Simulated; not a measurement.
The system is Ti3Sn.

```
Sn Ti
1.0
     0.00000    3.30520    3.30520
     3.30520    0.00000    3.30520
     3.30520    3.30520    0.00000
Sn Ti
1 3
Direct
  0.50000 0.50000 0.50000
  0.00000 0.00000 0.00000
  0.25000 0.25000 0.25000
  0.75000 0.75000 0.75000
```

Measurements of this composition are mostly on another form, of space group No. 194.

| Property | Result |
| --- | --- |
| Program | unnamed code |
| Task | relaxation of cell and atoms |
| Functional | PBEsol |
| Dispersion | D4 |
| Potentials or basis | built-in PAW |
| Cutoff | 420 eV (not typed: the program's choice for these potentials) |
| k mesh | 7 × 7 × 7 |
| Occupations | fermi-dirac, width 0.05 eV |
| Spin | no spin polarisation |

At the start: volume 18.05 Å³/atom.

How do energy, volume and symmetry change on relaxing?

It ends after 5 steps and the volume is 17.03 Å³/atom (-5.7 %); space group Fm-3m (No. 225, to 0.05 Å).

Step by step:
```tsv
step	energy change (eV)	largest force (eV/Å)	volume (Å³)
1	0.0000	0.0000	72.21
2	-0.0889	0.0000	68.65
3	-0.0907	0.0000	68.14
4	-0.0907	0.0000	68.11
5	-0.0899	0.0000	68.11
```

Final structure:
```
Sn Ti
1.0
     0.00000    3.24136    3.24136
     3.24136    0.00000    3.24136
     3.24136    3.24136    0.00000
Sn Ti
1 3
Direct
  0.50000 0.50000 0.50000
  0.00000 0.00000 0.00000
  0.25000 0.25000 0.25000
  0.75000 0.75000 0.75000
```

Caveat: the plane-wave basis is chosen anew once the cell has moved, so the energies of steps on either side of that aren't comparable; pairwise dispersion overbinds metals, which lowers pressure and volume; the PAW data sets come from PBE, with cores solved anew for the run's functional, which leaves a small shift of forces and pressure.

The PBEsol+D4 cell relaxation behind this (4 atoms in its input) took 12 s on 2 threads of Arm Neoverse V2, with a peak memory of 0.39 GiB. Launch command: `dft run input.yaml --threads 2 --pin off --max-ram 5632MiB --backend cpu --events-out ev --progress --plain --runs-dir out`. The host was shared, so the time is rough. The program was a development build.
